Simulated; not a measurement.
Geometry optimisation: input, command and trajectory.

```yaml
crystal:
  lattice:
    - [-3.354, 3.354, 2.7185]
    - [3.354, -3.354, 2.7185]
    - [3.354, 3.354, -2.7185]
  atoms:
    - { symbol: Zr, position: [0.1543, 0.6543, 0.8086] }
    - { symbol: Zr, position: [0.6543, 0.8457, 0.5] }
    - { symbol: Zr, position: [0.8457, 0.3457, 0.1914] }
    - { symbol: Zr, position: [0.3457, 0.1543, 0.5] }
    - { symbol: Ga, position: [0.75, 0.75, 0.0] }
    - { symbol: Ga, position: [0.25, 0.25, 0.0] }
basis:
  ecutwfc: 420
kpoints:
  mp_grid: { grid: [8, 8, 8] }
hamiltonian:
  xc: pbesol
scf:
  occupations: { method: gaussian, width: 0.1 }
output:
  forces: true
  stress: true
  eigenvalues: true
  write_density: true
  write_potential: true
  elf: true
  volumetric_format: npy
relax:
  adjacent_minimum: "off"
  f_tol: 0.01
  max_steps: 40
```

```bash
dft run input.yaml --threads 1 --pin off --max-ram 2560MiB --backend cpu --events-out ev --progress --plain --runs-dir out
```

Method: DFT PBEsol, scalar-relativistic, plane waves, PAW.

Of 3 frames 3 are shown, positions in Å and forces in eV/Å; the SCF threshold varies from step to step. The mark taken_back stands on steps that the optimiser undid.

```xyz
6
Lattice="-3.3540 3.3540 2.7185 3.3540 -3.3540 2.7185 3.3540 3.3540 -2.7185" Properties=species:S:1:pos:R:3:forces:R:3 pbc="T T T" step=1 free_energy_over_end_meV_per_atom=0.08
Zr    4.3890    1.0350    0.0000   -0.0348   -0.0348    0.0000
Zr    2.3190    1.0350    2.7185    0.0348   -0.0348    0.0000
Zr   -1.0350    2.3190    2.7185    0.0348    0.0348    0.0000
Zr    1.0350    2.3190    0.0000   -0.0348    0.0348    0.0000
Ga    0.0000    0.0000    4.0777    0.0000    0.0000    0.0000
Ga    0.0000    0.0000    1.3593    0.0000    0.0000    0.0000
6
Lattice="-3.3540 3.3540 2.7185 3.3540 -3.3540 2.7185 3.3540 3.3540 -2.7185" Properties=species:S:1:pos:R:3:forces:R:3 pbc="T T T" step=2 free_energy_over_end_meV_per_atom=0.22 taken_back
Zr    4.3799    1.0259    0.0000    0.0590    0.0590    0.0000
Zr    2.3281    1.0259    2.7185   -0.0590    0.0590    0.0000
Zr   -1.0259    2.3281    2.7185   -0.0590   -0.0590    0.0000
Zr    1.0259    2.3281    0.0000    0.0590   -0.0590    0.0000
Ga    0.0000    0.0000    4.0777    0.0000    0.0000    0.0000
Ga    0.0000    0.0000    1.3593    0.0000    0.0000    0.0000
6
Lattice="-3.3540 3.3540 2.7185 3.3540 -3.3540 2.7185 3.3540 3.3540 -2.7185" Properties=species:S:1:pos:R:3:forces:R:3 pbc="T T T" step=3 free_energy_over_end_meV_per_atom=0.00
Zr    4.3855    1.0315    0.0000    0.0001    0.0001    0.0000
Zr    2.3225    1.0315    2.7185   -0.0001    0.0001    0.0000
Zr   -1.0315    2.3225    2.7185   -0.0001   -0.0001    0.0000
Zr    1.0315    2.3225    0.0000    0.0001   -0.0001    0.0000
Ga    0.0000    0.0000    4.0777    0.0000    0.0000    0.0000
Ga    0.0000    0.0000    1.3593    0.0000    0.0000    0.0000
```

Time: 63 s on 1 thread of Arm Neoverse V1, on a shared host, peak memory 0.56 GiB.